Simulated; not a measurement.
# TiTeSe: from a guess to a relaxed structure

Aim: relax a trial structure of TiTeSe and see where it ends.

Program: an electronic-structure code. Level of theory: DFT PBE, scalar-relativistic, plane waves, PAW. These are calculated values, not measurements.

## Step 1: Starting point

It takes space group P3m1 (No. 156, trigonal). Conventional cell: a = 3.685 Å, b = 3.685 Å, c = 6.635 Å, α = 90.00°, β = 90.00°, γ = 120.00°. Ti (site symmetry 3m) is surrounded by 3 Se at 2.54 Å and 3 Te at 2.79 Å. Te (site symmetry 3m) is surrounded by 3 Ti at 2.79 Å. Se (site symmetry 3m) is surrounded by 3 Ti at 2.54 Å.

As a file:

```
Ti Te Se
1.0
     3.68513    0.00000    0.00000
    -1.84256    3.19141    0.00000
     0.00000    0.00000    6.63475
Ti Te Se
1 1 1
Direct
  0.00000 0.00000 0.97872
  0.66667 0.33333 0.25167
  0.33333 0.66667 0.76962
```

The start is a polymorph listed in a database, not an invented cell.

## Step 2: Probe: one point on a coarse mesh

input.yaml reads:

```yaml
crystal:
  lattice:
    - [3.68512794, 0.0, 0.0]
    - [-1.84256397, 3.19141441, 0.0]
    - [0.0, 0.0, 6.63475084]
  atoms:
    - { symbol: Ti, position: [0.0, 0.0, 0.97871542], spin: 1.0 }
    - { symbol: Te, position: [0.66666667, 0.33333333, 0.25166795] }
    - { symbol: Se, position: [0.33333333, 0.66666667, 0.76961768] }
basis:
  ecutwfc: 420
kpoints:
  mp_grid: { grid: [6, 6, 4] }
hamiltonian:
  xc: pbe
scf:
  occupations: { method: gaussian, width: 0.1 }
  lower_state_search: "off"
output:
  forces: true
  stress: true
  eigenvalues: true
  populations: true
magnetization:
  spin_polarized: true
```

Started as:

```
$ dft run input.yaml --threads 1 --pin off --max-ram 2560MiB --backend cpu --events-out ev --progress --plain --runs-dir out
```

Log (excerpt; [...] marks lines left out):

```text
[...]
SCF converged after 19 iterations
Magnetization: 0.0000 μB (22.0000 up, 22.0000 down)
Absolute magnetization: 0.0000 μB (∫|ρ↑−ρ↓|, with the PAW one-centre terms)
Spin contamination: 0.0000 ħ² per cell (⟨S²⟩ above its minimum at these occupations)
Per-site moments (μB) at R_I (Å): [(9.925847329566868e-6, 1.0477301526397558), (-1.5857563952678818e-6, 1.1525180851161778), (-3.531041717165171e-7, 1.0477301526397558)]
Free energy (F): -14951.471848 eV
[...]
E sigma→0 (E₀):  -14951.468284 eV
Entropy (-TS):   -0.007128 eV (-2.376 meV/atom)
Fermi energy:    9.039542 eV
[...]
--- Forces (eV/Å), atoms counted from 1 ---
  atom   1  Ti     0.00000000     0.00000000    -0.06384902
  atom   2  Te     0.00000000     0.00000000     0.18782048
  atom   3  Se     0.00000000     0.00000000    -0.12395323
[...]
--- Stress (GPa, compression-positive) ---
       -0.082730       0.000000      -0.000000
        0.000000      -0.082730      -0.000000
        0.000000      -0.000000       1.398751
  P = ⅓ Tr σ = 0.4111 GPa (4.111 kbar)
--- Band table (eV; the first three rows and the last of 48) ---
  k-point 0 ↑: bands = ["-48.6007", "-38.4385", "-38.4385", "-38.4324", "-38.4304", "-38.4304", "-27.4170", "-27.4170", "-27.3621", "-27.3621", "-27.3410", "-24.8409", "-24.8409", "-24.8191", "-4.4411", "-2.4900", "4.0426", "6.6483", "6.6483", "8.5167", "9.3587", "9.3587", "9.8560", [...]
--- Löwdin populations: 3 sites ---
  site symbol       q [e]    m [muB]
     0     Ti     11.3563     0.0000
     1     Te     16.1406    -0.0000
     2     Se     16.3375    -0.0000
  spilling = 0.003763 (of n_electrons = 44.000000)
```

Wall time 22 s (1 thread of Arm Neoverse V1, shared host); peak memory 0.38 GiB.

Per atom:

```
atom  Löwdin electrons
 Ti1             11.36
 Te2             16.14
 Se3             16.34
```

The Löwdin counts miss 0.17 of the 44 electrons, which the atomic orbitals do not span, so they are no charges.

The probe gives pressure 0.4 GPa, largest force 0.19 eV/Å, gap on this mesh none (metal). The coarse relaxation is skipped.

## Step 3: Full relaxation

input.yaml reads:

```yaml
crystal:
  lattice:
    - [3.68512794, 0.0, 0.0]
    - [-1.84256397, 3.19141441, 0.0]
    - [0.0, 0.0, 6.63475084]
  atoms:
    - { symbol: Ti, position: [0.0, 0.0, 0.97871542] }
    - { symbol: Te, position: [0.66666667, 0.33333333, 0.25166795] }
    - { symbol: Se, position: [0.33333333, 0.66666667, 0.76961768] }
basis:
  ecutwfc: 420
kpoints:
  mp_grid: { grid: [12, 12, 8] }
hamiltonian:
  xc: pbe
scf:
  occupations: { method: gaussian, width: 0.1 }
output:
  forces: true
  stress: true
  eigenvalues: true
relax:
  adjacent_minimum: "off"
  f_tol: 0.01
  max_steps: 80
  cell: { stress_tol: 0.05 }
```

Started as:

```
$ dft run input.yaml --threads 1 --pin off --max-ram 2560MiB --backend cpu --events-out ev --progress --plain --runs-dir out
```

Log:

```text
Warning: RAYON_NUM_THREADS=1 ignored (pool sized by the plan → 1); use --threads N
Engine: dft, aarch64-unknown-linux-gnu
Pseudopotentials: kind: paw
Pseudopotential: Ti, paw, valence charge 12, recommended cutoff 420 eV (normal), Ti.paw
Pseudopotential: Te, paw, valence charge 16, recommended cutoff 420 eV (normal), Te.paw
Pseudopotential: Se, paw, valence charge 16, recommended cutoff 420 eV (normal), Se.paw
Functional definition: PBE
  parameter kappa = 0.804
  parameter beta = 0.06672455060314922
  exchange = pbe_x(kappa = kappa, mu = beta*pi^2/3)
  correlation = pbe_c(beta = beta)
Crystal: 3 atoms, lattice volume = 78.030 Å³
Basis set: ecut = 420 eV, 1535 PW (Γ), exchange–correlation on 50×50×90 points (8 copies of the dense FFT grid, shifted against one another)
Bands: 27, of which v1, the nominal top of the filled ones, is band 22 counted from 1 (21 counted from 0)
Symmetry: 6 space group operations
Space group: P3m1 (ITA 156), of the structure as read, at distance tolerance 4.3e-5 Å
k-points: 131 of 1152 (time reversal used)
Non-local potential: Ti, projectors of the file, l = 0: 3, l = 1: 2, l = 2: 3, l = 3: 1
Non-local potential: Te, projectors of the file, l = 0: 2, l = 1: 2, l = 2: 2, l = 3: 2
Non-local potential: Se, projectors of the file, l = 0: 2, l = 1: 2, l = 2: 3, l = 3: 1
PAW form: soft (Blöchl's): semilocal exchange-correlation on the pseudo side does not see the compensation charge
PAW one-centre angular grid: Ti, 590 points (default); XC on 64 Gauss nodes
PAW one-centre angular grid: Te, 590 points (default); XC on 64 Gauss nodes
PAW one-centre angular grid: Se, 590 points (default); XC on 64 Gauss nodes
Initial density: superposition of atomic densities (neutral atoms: chi_scale 0, normalization atom), corrected by the library's trained network
Initial wavefunctions: pseudopotential atomic-orbital guess
Functional: x = pbe(κ = 0.804, μ = 0.2195149727645171), c = pbe(β = 0.06672455060314922)
SCF iter   1: F=—  HF=-14951.478260 eV  |F-HF|=—  |Δ(HF+E_count)|=         —  Δρ=2.24e-3  dr2=8.57e-3  ethr=1.77e-3  ⟨swp⟩=5.3  Hψ=15246  notcnv=0
preconditioner: auto → LDOS  [metal: Δε(μ)=0.017 eV  Ē_g=6.662 eV  σ=0.100 eV  W_gap=0.09  n_scr=22 (ndim 8)  ℏωp=16.8 eV  f_vac=0.066  D(μ)=1.23/eV (n_scr^D=2)  β→1.0]
SCF iter   2: F=—  HF=-14951.478394 eV  |F-HF|=—  |Δ(HF+E_count)|=   1.34e-4  Δρ=1.94e-3  dr2=7.01e-3  ethr=1.95e-5  ⟨swp⟩=2.0  Hψ=6689  notcnv=0
SCF iter   3: F=—  HF=-14951.477156 eV  |F-HF|=—  |Δ(HF+E_count)|=   1.24e-3  Δρ=5.14e-4  dr2=4.28e-4  ethr=1.59e-5  ⟨swp⟩=2.0  Hψ=4409  notcnv=0
SCF iter   4: F=—  HF=-14951.477136 eV  |F-HF|=—  |Δ(HF+E_count)|=   2.01e-5  Δρ=1.08e-4  dr2=2.76e-5  ethr=9.73e-7  ⟨swp⟩=1.7  Hψ=3696  notcnv=0
SCF iter   5: F=—  HF=-14951.477172 eV  |F-HF|=—  |Δ(HF+E_count)|=   3.65e-5  Δρ=3.24e-5  dr2=1.03e-6  ethr=6.28e-8  ⟨swp⟩=2.0  Hψ=5319  notcnv=0
SCF iter   6: F=—  HF=-14951.477172 eV  |F-HF|=—  |Δ(HF+E_count)|=   2.47e-7  Δρ=1.15e-5  dr2=1.13e-7  ethr=2.35e-9  ⟨swp⟩=2.0  Hψ=5579  notcnv=0
SCF iter   7: F=-14951.477173 eV  HF=-14951.477173 eV  |F-HF|=1.22e-9  |Δ(HF+E_count)|=   7.37e-8  Δρ=4.47e-6  dr2=1.60e-8  ethr=2.27e-10  ⟨swp⟩=6.8  Hψ=13211  notcnv=0
SCF 1 converged in 7 iterations: F = -14951.477173 eV  dr2 = 1.60e-8
relax step   1: F+E_penalty+E_count = -14951.47717254 eV  Δ(F+E_penalty+E_count) = +0.000e0 eV  max|allowed force component| = 2.056e-1 eV/Å  Δτ_max = 0.0000 Å  P = +0.388 GPa  Ω = 78.030 Å³  (7 SCF iters, dr2 threshold 1.00e-7 eV, accepted)
Crystal: 3 atoms, lattice volume = 76.599 Å³
Basis set: ecut = 420 eV, 1487 PW (Γ), exchange–correlation on 50×50×90 points (8 copies of the dense FFT grid, shifted against one another)
Initial density: handed on by an earlier stage of this run
Initial wavefunctions: those handed on with the density
iter 1 solved again at ethr=1.29e-4 eV; its pass at ethr=3.10e-3 eV (dr2=5.69e-2 eV) is discarded
SCF iter   1: F=—  HF=-14951.481830 eV  |F-HF|=—  |Δ(HF+E_count)|=         —  Δρ=5.46e-3  dr2=5.73e-2  ethr=1.29e-4  ⟨swp⟩=1.0  Hψ=16906  notcnv=0
preconditioner: auto → LDOS  [metal: Δε(μ)=0.015 eV  Ē_g=6.615 eV  σ=0.100 eV  W_gap=0.08  n_scr=22 (ndim 8)  ℏωp=17.0 eV  f_vac=0.044  D(μ)=1.14/eV (n_scr^D=2)  β→1.0]
SCF iter   2: F=—  HF=-14951.494969 eV  |F-HF|=—  |Δ(HF+E_count)|=   1.31e-2  Δρ=7.53e-3  dr2=1.72e-1  ethr=1.29e-4  ⟨swp⟩=2.0  Hψ=6427  notcnv=0  recentre
SCF iter   3: F=—  HF=-14951.475315 eV  |F-HF|=—  |Δ(HF+E_count)|=   1.97e-2  Δρ=1.84e-3  dr2=6.42e-3  ethr=1.29e-4  ⟨swp⟩=2.0  Hψ=4985  notcnv=0  defer=1
SCF iter   4: F=—  HF=-14951.474737 eV  |F-HF|=—  |Δ(HF+E_count)|=   5.78e-4  Δρ=2.22e-4  dr2=2.69e-5  ethr=1.46e-5  ⟨swp⟩=1.3  Hψ=4444  notcnv=0  defer=1
SCF iter   5: F=—  HF=-14951.474785 eV  |F-HF|=—  |Δ(HF+E_count)|=   4.81e-5  Δρ=5.23e-5  dr2=2.25e-6  ethr=6.12e-8  ⟨swp⟩=2.7  Hψ=6071  notcnv=0  defer=1
SCF iter   6: F=-14951.474785 eV  HF=-14951.474785 eV  |F-HF|=4.09e-8  |Δ(HF+E_count)|=   5.46e-8  Δρ=1.70e-5  dr2=1.83e-7  ethr=6.82e-10  ⟨swp⟩=7.5  Hψ=16845  notcnv=0
SCF 2 converged in 6 iterations: F = -14951.474785 eV  dr2 = 1.83e-7
relax step   2: F+E_penalty+E_count = -14951.47478520 eV  Δ(F+E_penalty+E_count) = +2.387e-3 eV  max|allowed force component| = 3.589e-1 eV/Å  Δτ_max = 0.0596 Å  P = -0.564 GPa  Ω = 76.599 Å³  energy of the carried Pulay correction = +1.521e-4 eV  (6 SCF iters, dr2 threshold 3.00e-7 eV, rejected (line search))
Crystal: 3 atoms, lattice volume = 77.868 Å³
Basis set: ecut = 420 eV, 1511 PW (Γ), exchange–correlation on 50×50×90 points (8 copies of the dense FFT grid, shifted against one another)
iter 1 solved again at ethr=7.51e-5 eV; its pass at ethr=3.10e-3 eV (dr2=3.31e-2 eV) is discarded
SCF iter   1: F=—  HF=-14951.488704 eV  |F-HF|=—  |Δ(HF+E_count)|=         —  Δρ=4.12e-3  dr2=3.30e-2  ethr=7.51e-5  ⟨swp⟩=1.0  Hψ=16569  notcnv=0
preconditioner: auto → LDOS  [metal: Δε(μ)=0.023 eV  Ē_g=6.679 eV  σ=0.100 eV  W_gap=0.13  n_scr=22 (ndim 8)  ℏωp=16.8 eV  f_vac=0.065  D(μ)=1.19/eV (n_scr^D=2)  β→1.0]
SCF iter   2: F=—  HF=-14951.495385 eV  |F-HF|=—  |Δ(HF+E_count)|=   6.68e-3  Δρ=5.57e-3  dr2=9.22e-2  ethr=7.51e-5  ⟨swp⟩=2.0  Hψ=6691  notcnv=0  recentre
SCF iter   3: F=—  HF=-14951.484619 eV  |F-HF|=—  |Δ(HF+E_count)|=   1.08e-2  Δρ=1.30e-3  dr2=3.10e-3  ethr=7.51e-5  ⟨swp⟩=2.0  Hψ=4978  notcnv=0
SCF iter   4: F=—  HF=-14951.484310 eV  |F-HF|=—  |Δ(HF+E_count)|=   3.09e-4  Δρ=1.55e-4  dr2=9.17e-6  ethr=7.05e-6  ⟨swp⟩=2.0  Hψ=4174  notcnv=0
SCF iter   5: F=—  HF=-14951.484370 eV  |F-HF|=—  |Δ(HF+E_count)|=   5.99e-5  Δρ=2.94e-5  dr2=5.75e-7  ethr=2.08e-8  ⟨swp⟩=2.2  Hψ=5862  notcnv=0
SCF iter   6: F=—  HF=-14951.484366 eV  |F-HF|=—  |Δ(HF+E_count)|=   3.60e-6  Δρ=1.04e-5  dr2=7.82e-8  ethr=1.31e-9  ⟨swp⟩=2.0  Hψ=6292  notcnv=0
SCF iter   7: F=—  HF=-14951.484366 eV  |F-HF|=—  |Δ(HF+E_count)|=   2.11e-9  Δρ=3.00e-6  dr2=5.55e-9  ethr=1.78e-10  ⟨swp⟩=2.0  Hψ=5676  notcnv=0
SCF iter   8: F=—  HF=-14951.484366 eV  |F-HF|=—  |Δ(HF+E_count)|=   3.62e-9  Δρ=8.73e-7  dr2=4.06e-10  ethr=1.26e-11  ⟨swp⟩=2.0  Hψ=5393  notcnv=0
SCF iter   9: F=-14951.484366 eV  HF=-14951.484366 eV  |F-HF|=2.91e-11  |Δ(HF+E_count)|=  6.97e-10  Δρ=1.86e-7  dr2=1.88e-11  ethr=1.00e-12  ⟨swp⟩=5.1  Hψ=17836  notcnv=0
SCF 3 converged in 9 iterations: F = -14951.484366 eV  dr2 = 1.88e-11
relax step   3: F+E_penalty+E_count = -14951.48436603 eV  Δ(F+E_penalty+E_count) = -7.193e-3 eV  max|allowed force component| = 2.311e-2 eV/Å  Δτ_max = 0.0144 Å  P = -0.021 GPa  Ω = 77.868 Å³  energy of the carried Pulay correction = +1.709e-5 eV  (9 SCF iters, accepted)
[... 10 lines left out ...]
relax step   4: F+E_penalty+E_count = -14951.48680841 eV  Δ(F+E_penalty+E_count) = -2.442e-3 eV  max|allowed force component| = 4.006e-2 eV/Å  Δτ_max = 0.0075 Å  P = -0.001 GPa  Ω = 78.141 Å³  energy of the carried Pulay correction = -1.171e-5 eV  (6 SCF iters, dr2 threshold 3.00e-7 eV, accepted)
[... 10 lines left out ...]
relax step   5: F+E_penalty+E_count = -14951.48766236 eV  Δ(F+E_penalty+E_count) = -8.540e-4 eV  max|allowed force component| = 3.373e-2 eV/Å  Δτ_max = 0.0164 Å  P = -0.108 GPa  Ω = 78.981 Å³  energy of the carried Pulay correction = -9.961e-5 eV  (6 SCF iters, dr2 threshold 1.00e-7 eV, accepted)
[... 10 lines left out ...]
relax step   6: F+E_penalty+E_count = -14951.48815136 eV  Δ(F+E_penalty+E_count) = -4.890e-4 eV  max|allowed force component| = 2.401e-3 eV/Å  Δτ_max = 0.0174 Å  P = +0.017 GPa  Ω = 79.636 Å³  energy of the carried Pulay correction = -1.675e-4 eV  (6 SCF iters, dr2 threshold 7.11e-8 eV, accepted)
[... 13 lines left out ...]
relax step   7: F+E_penalty+E_count = -14951.48819550 eV  Δ(F+E_penalty+E_count) = -4.414e-5 eV  max|allowed force component| = 3.671e-3 eV/Å  Δτ_max = 0.0095 Å  P = +0.018 GPa  Ω = 80.080 Å³  energy of the carried Pulay correction = -2.131e-4 eV  (9 SCF iters, accepted)
Basis set: ecut = 420 eV, 1535 PW (Γ), exchange–correlation on 50×50×96 points (8 copies of the dense FFT grid, shifted against one another)
Initial wavefunctions: pseudopotential atomic-orbital guess (no wavefunctions were taken with the density)
iter 1 solved again at ethr=9.82e-8 eV; its pass at ethr=3.10e-3 eV (dr2=4.32e-5 eV) is discarded
SCF iter   1: F=—  HF=-14951.484764 eV  |F-HF|=—  |Δ(HF+E_count)|=         —  Δρ=4.55e-4  dr2=5.14e-6  ethr=9.82e-8  ⟨swp⟩=3.1  Hψ=23560  notcnv=0
preconditioner: auto → LDOS  [metal: Δε(μ)=0.003 eV  Ē_g=6.647 eV  σ=0.100 eV  W_gap=0.01  n_scr=22 (ndim 8)  ℏωp=16.6 eV  f_vac=0.106  D(μ)=1.10/eV (n_scr^D=2)  β→1.0]
SCF iter   2: F=—  HF=-14951.488437 eV  |F-HF|=—  |Δ(HF+E_count)|=   3.67e-3  Δρ=4.84e-5  dr2=9.94e-6  ethr=1.17e-8  ⟨swp⟩=3.0  Hψ=4900  notcnv=0
SCF iter   3: F=—  HF=-14951.488434 eV  |F-HF|=—  |Δ(HF+E_count)|=   2.63e-6  Δρ=3.74e-5  dr2=4.03e-6  ethr=1.17e-8  ⟨swp⟩=2.0  Hψ=4324  notcnv=0
SCF iter   4: F=—  HF=-14951.488437 eV  |F-HF|=—  |Δ(HF+E_count)|=   2.08e-6  Δρ=8.71e-6  dr2=1.60e-7  ethr=9.17e-9  ⟨swp⟩=1.6  Hψ=3627  notcnv=0
SCF iter   5: F=—  HF=-14951.488437 eV  |F-HF|=—  |Δ(HF+E_count)|=   4.58e-7  Δρ=3.96e-6  dr2=1.70e-8  ethr=3.64e-10  ⟨swp⟩=2.8  Hψ=5580  notcnv=0
SCF iter   6: F=—  HF=-14951.488437 eV  |F-HF|=—  |Δ(HF+E_count)|=   4.80e-8  Δρ=7.05e-7  dr2=6.01e-10  ethr=3.86e-11  ⟨swp⟩=2.0  Hψ=4974  notcnv=0
SCF iter   7: F=—  HF=-14951.488437 eV  |F-HF|=—  |Δ(HF+E_count)|=   1.92e-9  Δρ=1.78e-7  dr2=3.02e-11  ethr=1.37e-12  ⟨swp⟩=2.0  Hψ=5621  notcnv=0
SCF iter   8: F=-14951.488437 eV  HF=-14951.488437 eV  |F-HF|=5.46e-12  |Δ(HF+E_count)|=  1.06e-10  Δρ=3.79e-8  dr2=2.52e-12  ethr=1.00e-12  ⟨swp⟩=6.4  Hψ=15070  notcnv=0
SCF 8 converged in 8 iterations: F = -14951.488437 eV  dr2 = 2.52e-12
relax step   8: F+E_penalty+E_count = -14951.48843708 eV  Δ(F+E_penalty+E_count) = -2.416e-4 eV  max|allowed force component| = 3.557e-3 eV/Å  Δτ_max = 0.0000 Å  P = +0.020 GPa  Ω = 80.080 Å³  stress off target by 3.45e-2 GPa  SCF on the basis re-selected at this cell (its energy is not comparable with the rows above)  (8 SCF iters)
basis re-selected at this cell: Δ(F+E_penalty+E_count) = -2.416e-4 eV, ΔP = +0.002 GPa vs the last step (what re-selecting the basis moved, of the pressure what is left beyond the Pulay correction that the steps carried, after the strain that the cell walked since its last selection, with what the two solves' SCF thresholds leave and, on support functions, any second-order correction that the steps lacked; it is no measure of the basis error at this ecutwfc). The dense FFT grid was sized anew with the basis: this SCF ran on 25×25×48 points, the steps before it on 25×25×45, so part of this shift can come from that change (see relax.cell in the input reference). This SCF's stress stands 3.45e-2 GPa from its target on what of the cell is left free (relax.cell.stress_tol is 5.00e-2 GPa) and its largest allowed force component is 3.56e-3 eV/Å (relax.f_tol is 1.00e-2 eV/Å): within both
SCF converged after 8 iterations
Free energy (F): -14951.488437 eV
Harris-Foulkes:  -14951.488437 eV  (|F-HF|=5.46e-12)
Internal energy: -14951.482934 eV  (E = F + TS)
E sigma→0 (E₀):  -14951.485686 eV
Entropy (-TS):   -0.005503 eV (-1.834 meV/atom)
Fermi energy:    8.703965 eV
--- Per-component energies (eV) ---
  E_band       = -854.106865
  E_kinetic    = 570.584238
  E_local      = -5342.317004  (includes V_loc(G=0)·N_el)
  E_nonlocal   = -898.635810
  E_hartree    = 2735.896597
  E_xc         = -326.371967
  E_vxc        = -324.768992  (∫ρ·V_xc dr)
  E_paw        = -7620.612665  (= ΣΔE_a)
  E_vpaw       = -330.761749  (= ΣTr[D̂ρ^β])
  E_aug_tail   = -0.000672  (compensation charges beyond the density's cutoff)
  E_ewald      = -4070.025652
  E_smearing   = -0.005503  (= −TS)
  E_closure    = -0.000000  (closes the sum)
  Σ components = -14951.488437   (vs F -14951.488437, Δ=0.00e0)
--- Forces (eV/Å), atoms counted from 1 ---
  atom   1  Ti     0.00000000    -0.00000000    -0.00208516
  atom   2  Te    -0.00000000     0.00000000     0.00355622
  atom   3  Se     0.00000000    -0.00000000    -0.00147263
  max |Σ_I F_I| component: 1.57e-6 eV/Å
--- Stress (GPa, compression-positive) ---
        0.012922      -0.000000      -0.000000
       -0.000000       0.012922       0.000000
       -0.000000      -0.000000       0.034509
  P = ⅓ Tr σ = 0.0201 GPa (0.201 kbar)
--- Band table (eV; the first three rows and the last of 131) ---
  k-point 0: bands = ["-48.9223", "-38.7625", "-38.7625", "-38.7551", "-38.7551", "-38.7536", "-27.8154", "-27.8154", "-27.7547", "-27.7547", "-27.7329", "-25.1635", "-25.1635", "-25.1332", "-4.7652", "-2.9763", "3.7629", "6.4501", "6.4501", "7.8188", "9.0544", "9.0544", "9.4115", "9.6523", "9.6523", "12.0064", "12.0064"]
  k-point 1: bands = ["-48.9223", "-38.7625", "-38.7625", "-38.7551", "-38.7551", "-38.7536", "-27.8154", "-27.8154", "-27.7547", "-27.7547", "-27.7329", "-25.1635", "-25.1635", "-25.1332", "-4.7575", "-2.9943", "3.8528", "6.4517", "6.4517", "7.5886", "9.0540", "9.0540", "9.4801", "9.6416", "9.6416", "12.0235", "12.0235"]
  k-point 2: bands = ["-48.9223", "-38.7625", "-38.7625", "-38.7551", "-38.7551", "-38.7536", "-27.8154", "-27.8154", "-27.7547", "-27.7547", "-27.7329", "-25.1635", "-25.1635", "-25.1332", "-4.7384", "-3.0381", "4.1005", "6.4556", "6.4556", "7.0722", "9.0528", "9.0528", "9.5886", "9.6165", "9.6165", "12.0646", "12.0646"]
  k-point 130: bands = ["-48.9173", "-38.7622", "-38.7617", "-38.7550", "-38.7549", "-38.7529", "-27.8090", "-27.8068", "-27.7598", "-27.7587", "-27.7256", "-25.2084", "-25.2061", "-25.1125", "-3.7448", "-1.4588", "4.5954", "4.7318", "4.7372", "5.6804", "6.5247", "6.6649", "9.6691", "9.7433", "9.7507", "11.1546", "11.9040"]
--- Relaxed structure (7 steps of the walk, 6 accepted, 1 SCFs on fresh bases) ---
  F+E_penalty+E_count = -14951.48843708 eV   max|allowed force component| = 3.557e-3 eV/Å   (the final SCF, on the basis selected at the relaxed cell)
  cell:  # Å, volume = 80.0796 Å³
    - [3.649854957986561, 4.429026967973103e-34, -8.30442556494957e-34]
    - [-1.8249274789932806, 3.160867113744947, 4.3262122286478995e-18]
    - [-3.189630415538358e-33, 8.99392448628617e-18, 6.941286969359591]
  atoms:
    - { symbol: Ti, position: [2.5048471900920805e-20, 5.0096943801841996e-20, 0.979366569694077] }
    - { symbol: Te, position: [0.6666666666666666, 0.33333333333333337, 0.24619219978025242] }
    - { symbol: Se, position: [0.33333333333333337, 0.6666666666666667, 0.7744422805256704] }
```

It took 4 min on 1 thread of Arm Neoverse V1, shared host; peak memory 0.53 GiB.

The steps of the relaxation:

```csv
step,E - E(step 1) (eV/cell),largest force component (eV/Å),pressure (GPa),volume (Å³)
1,0.0000,0.2056,0.39,78.03
2,0.0024,0.3589,-0.56,76.60
3,-0.0072,0.0231,-0.02,77.87
4,-0.0096,0.0401,0.00,78.14
5,-0.0105,0.0337,-0.11,78.98
6,-0.0110,0.0024,0.02,79.64
7,-0.0110,0.0037,0.02,80.08
8,-0.0113,0.0036,0.02,80.08
```

Step 1 is the start. Step 8 repeats the geometry before it on a plane-wave basis chosen anew for that cell, so its energy need not be comparable with the rows above. Step 2 was tried and not accepted.

|  | before | after | change |
| --- | --- | --- | --- |
| a (Å) | 3.685 | 3.650 | -1.0 % |
| b (Å) | 3.685 | 3.650 | -1.0 % |
| c (Å) | 6.635 | 6.941 | +4.6 % |
| volume (Å³/atom) | 26.01 | 26.69 | +2.6 % |
| shortest distance (Å) | 2.540 | 2.542 | +0.1 % |
| space group (0.01 Å) | P3m1 | P3m1 | same |

The run keeps the 6 symmetry operations of the start, so it could not have lowered the symmetry.

## Step 4: Summary of results

| quantity | value |
| --- | --- |
| symmetry at the end (tolerance 0.05 Å) | space group P3m1 (No. 156) |
| conventional cell | a = 3.650 Å, b = 3.650 Å, c = 6.941 Å, α = 90.00°, β = 90.00°, γ = 120.00° |
| volume | 26.69 Å³/atom |
| energy over the elements | -0.93 eV/atom |
| gap on the mesh | none (metal) |

In words: The space group P3m1 (No. 156) is kept, and the volume per atom grows by 2.6 % from the first guess. It lies below the elements, which doesn't yet make it stable: competing phases were not computed in this session. No finished test with a distortion of lower symmetry is shown, so the end may be a saddle point. Spin-orbit coupling is left out for Te. Layers here are held mostly by dispersion, which this level lacks, so their spacing and the stiffness across them are unreliable there. Other magnetic orders were not searched.
